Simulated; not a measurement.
BeSe, DFT, PBE, all-electron LAPW, scalar-relativistic, run on 1 thread of Intel(R) Xeon(R) 6975P-C (Granite Rapids) on a shared host.

The geometry is COD entry 9008837, unchecked; take it as a test cell. It differs from other determinations. The listed cell was then made from it by scaling, straining or moving an atom.

Command: `dft run input.yaml --threads 1 --pin off --max-ram 3072MiB --backend cpu --events-out ev --progress --plain --runs-dir out`

```yaml
crystal:
  lattice:
    - [0.0, 2.535, 2.45895]
    - [2.535, 0.0, 2.45895]
    - [2.535, 2.535, 0.0]
  atoms:
    - { symbol: Be, position: [0.0, 0.0, 0.0] }
    - { symbol: Se, position: [0.75, 0.75, 0.75] }
kpoints:
  mp_grid: { grid: [10, 10, 10] }
  band_path:
    path:
      - [0.0, 0.0, 0.0]
      - [0.0, 0.5, 0.5]
      - [0.25, 0.75, 0.5]
      - [0.0, 0.5, 0.0]
      - [0.0, 0.0, 0.0]
      - [0.5, 0.5, 0.0]
      - [0.3828515251, 0.6171484749, 0.0]
      - [-0.3828515251, 0.3828515251, 0.0]
      - [0.0, 0.0, 0.0]
    npoints: 5
scf:
  occupations: { method: fermi_dirac, width: 0.03 }
hamiltonian:
  xc: pbe
  pseudopotentials: { kind: all_electron, lapw: { basis_error: 0.0005 } }
output:
  forces: true
  stress: true
  eigenvalues: true
```

(1) How large is the problem that the program sets up?

(2) About how long does it take, and how much memory does it use?

Answers

(1) 102 irreducible k-points, 339 plane waves at Γ, 18 bands.

(2) 11 s of wall time for 6 SCF iterations, with a peak of 0.38 GiB. Times on shared machines scatter by tens of per cent.
